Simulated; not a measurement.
input.yaml

```yaml
crystal:
  lattice:
    - [-2.057903, 6.135729, 2.876406]
    - [2.057903, -6.135729, 2.876406]
    - [2.057903, 6.135729, -2.876406]
  atoms:
    - { symbol: Cu, position: [0.162348, 0.992733, 0.169615] }
    - { symbol: Cu, position: [0.823118, 0.992733, 0.830385] }
    - { symbol: Sn, position: [0.517786, 0.017786, 0.5] }
    - { symbol: Se, position: [0.943244, 0.265442, 0.677802] }
    - { symbol: Se, position: [0.58764, 0.265442, 0.322198] }
    - { symbol: Se, position: [0.215866, 0.215866, 0.0] }
basis:
  ecutwfc: 420
kpoints:
  mp_grid: { grid: [10, 10, 10] }
hamiltonian:
  xc: pbe
scf:
  occupations: { method: gaussian, width: 0.1 }
output:
  forces: true
  stress: true
  eigenvalues: true
relax:
  adjacent_minimum: "off"
  f_tol: 0.005
  max_steps: 80
  cell: { stress_tol: 0.05 }
```

Run as
```bash
dft run input.yaml --threads 1 --pin off --max-ram 2560MiB --backend cpu --events-out ev --progress --plain --runs-dir out
```

All numbers below come from an electronic-structure code, DFT PBE, scalar-relativistic, plane waves, PAW.

From the run's log, abridged (final results; tables in files aren't shown):

```
SCF 6 converged in 9 iterations: F = -35683.477861 eV  dr2 = 5.78e-12
SCF converged after 9 iterations
Free energy (F): -35683.477861 eV
Harris-Foulkes:  -35683.477861 eV  (|F-HF|=0.00e0)
Internal energy: -35683.475028 eV  (E = F + TS)
E sigma→0 (E₀):  -35683.476445 eV
Entropy (-TS):   -0.002833 eV (-0.472 meV/atom)
Fermi energy:    8.683244 eV
--- Per-component energies (eV) ---
  E_band       = -2278.638237
  E_kinetic    = 1139.527255
  E_local      = -19997.516358  (includes V_loc(G=0)·N_el)
  E_nonlocal   = -1022.410815
  E_hartree    = 9424.269555
  E_xc         = -870.162908
  E_vxc        = -616.314176  (∫ρ·V_xc dr)
  E_paw        = -13211.758400  (= ΣΔE_a)
  E_vpaw       = -630.462202  (= ΣTr[D̂ρ^β])
  E_aug_tail   = -0.001205  (compensation charges beyond the density's cutoff)
  E_ewald      = -11145.422152
  E_smearing   = -0.002833  (= −TS)
--- Forces (eV/Å), atoms counted from 1 ---
  atom   1  Cu     0.00000000    -0.00012561    -0.00022074
  atom   2  Cu     0.00000000     0.00012561    -0.00022074
  atom   3  Sn     0.00000000     0.00000000     0.00178603
  atom   4  Se     0.00000000    -0.00202118     0.00082661
  atom   5  Se     0.00000000     0.00202118     0.00082661
  atom   6  Se     0.00000000     0.00000000    -0.00299797
--- Stress (GPa, compression-positive) ---
       -0.003710       0.000000       0.000000
        0.000000      -0.005033       0.000000
        0.000000       0.000000       0.004673
  P = ⅓ Tr σ = -0.0014 GPa (-0.014 kbar)
--- Band table (eV; the first three rows and the last of 171) ---
  k-point 0: bands = ["-103.3231", "-103.3231", "-60.7522", "-60.7521", "-60.7131", "-60.7131", "-60.6886", "-60.6885", "-39.8114", "-39.8111", "-39.7278", "-39.7048", "-39.6844", "-39.4167", "-39.4166", "-39.3757", "-39.3757", "-39.3756", "-39.3756", "-39.2672", "-39.2671", "-39.2666", "-39.2665", "-13.6907", "-13.6773", "-13.6620", "-13.6292", "-13.6225", "-5.7427", "-4.6815", "-4.4468", "1.0567", "3.5997", "3.7208", "4.0127", "4.8544", "5.0549", "5.0995", "5.1189", "5.2176", "6.4105", "6.4901", "6.5003", "6.5967", "6.6768", "6.8205", "7.4529", "7.9166", "8.5435", "8.6628", "8.7457", "10.4016", "11.7094", "11.9604", "12.2408", "12.5486", "13.6846", "14.9890", "15.5409", "15.5968"]
  k-point 1: bands = ["-103.3231", "-103.3231", "-60.7522", "-60.7521", "-60.7131", "-60.7131", "-60.6886", "-60.6885", "-39.8114", "-39.8111", "-39.7278", "-39.7048", "-39.6844", "-39.4167", "-39.4166", "-39.3757", "-39.3757", "-39.3756", "-39.3756", "-39.2672", "-39.2671", "-39.2667", "-39.2666", "-13.6895", "-13.6781", "-13.6619", "-13.6290", "-13.6230", "-5.6921", "-4.6727", "-4.4417", "1.0378", "3.5952", "3.7825", "4.0691", "4.7571", "4.9638", "5.0674", "5.0887", "5.1257", "6.4019", "6.4832", "6.5000", "6.5156", "6.7286", "6.7789", "7.3261", "7.8007", "8.4595", "8.4919", "8.8865", "10.7417", "11.6024", "12.1221", "12.4166", "12.8185", "13.7252", "14.6147", "14.8385", "15.4750"]
  k-point 2: bands = ["-103.3231", "-103.3231", "-60.7522", "-60.7521", "-60.7132", "-60.7131", "-60.6886", "-60.6885", "-39.8114", "-39.8111", "-39.7278", "-39.7048", "-39.6843", "-39.4167", "-39.4166", "-39.3757", "-39.3757", "-39.3756", "-39.3756", "-39.2672", "-39.2670", "-39.2667", "-39.2666", "-13.6891", "-13.6772", "-13.6616", "-13.6285", "-13.6244", "-5.5476", "-4.6506", "-4.4367", "0.9674", "3.5735", "3.9297", "4.1961", "4.4979", "4.6307", "5.0024", "5.0655", "5.1181", "6.3773", "6.3944", "6.4998", "6.5280", "6.6822", "6.7874", "7.0999", "7.4853", "7.9884", "8.2587", "9.2730", "11.0622", "11.7394", "11.9777", "12.6883", "13.6461", "13.9876", "14.1870", "14.3547", "14.8738"]
  k-point 170: bands = ["-103.3231", "-103.3231", "-60.7522", "-60.7522", "-60.7131", "-60.7131", "-60.6886", "-60.6885", "-39.8114", "-39.8111", "-39.7278", "-39.7048", "-39.6844", "-39.4167", "-39.4166", "-39.3757", "-39.3757", "-39.3757", "-39.3756", "-39.2672", "-39.2671", "-39.2666", "-39.2665", "-13.6906", "-13.6773", "-13.6619", "-13.6292", "-13.6224", "-5.4821", "-4.9999", "-4.4997", "1.0656", "3.6424", "4.2776", "4.6538", "4.8190", "4.8417", "4.9991", "5.0167", "5.3257", "6.1934", "6.4557", "6.4562", "6.4902", "6.9035", "7.0828", "7.1106", "7.8207", "7.8438", "8.6528", "9.0229", "9.9952", "11.7231", "11.7419", "11.8002", "12.4443", "13.4913", "13.9490", "14.9685", "15.0221"]
--- Relaxed structure (5 steps of the walk, 5 accepted, 1 SCFs on fresh bases) ---
  F+E_penalty+E_count = -35683.47786118 eV   max|allowed force component| = 2.998e-3 eV/Å   (the final SCF, on the basis selected at the relaxed cell)
  cell:  # Å, volume = 144.4927 Å³
    - [-2.06660988, 6.11767434, 2.85720255]
    - [2.06660988, -6.11767434, 2.85720255]
    - [2.06660988, 6.11767434, -2.85720255]
  atoms:
    - { symbol: Cu, position: [0.16064058, 0.98978173, 0.17085884] }
    - { symbol: Cu, position: [0.81892288, 0.98978173, 0.82914115] }
    - { symbol: Sn, position: [0.51884611, 0.01884611, 0.5] }
    - { symbol: Se, position: [0.94588259, 0.26742501, 0.67845757] }
    - { symbol: Se, position: [0.58896743, 0.26742501, 0.32154242] }
    - { symbol: Se, position: [0.21674238, 0.21674238, 0.0] }
```

The relaxation met its thresholds.

The run took 16 min on 1 thread of Intel(R) Xeon(R) Platinum 8259CL CPU @ 2.50GHz (Skylake/Cascade Lake), with other jobs on the host, peak memory 1.3 GiB.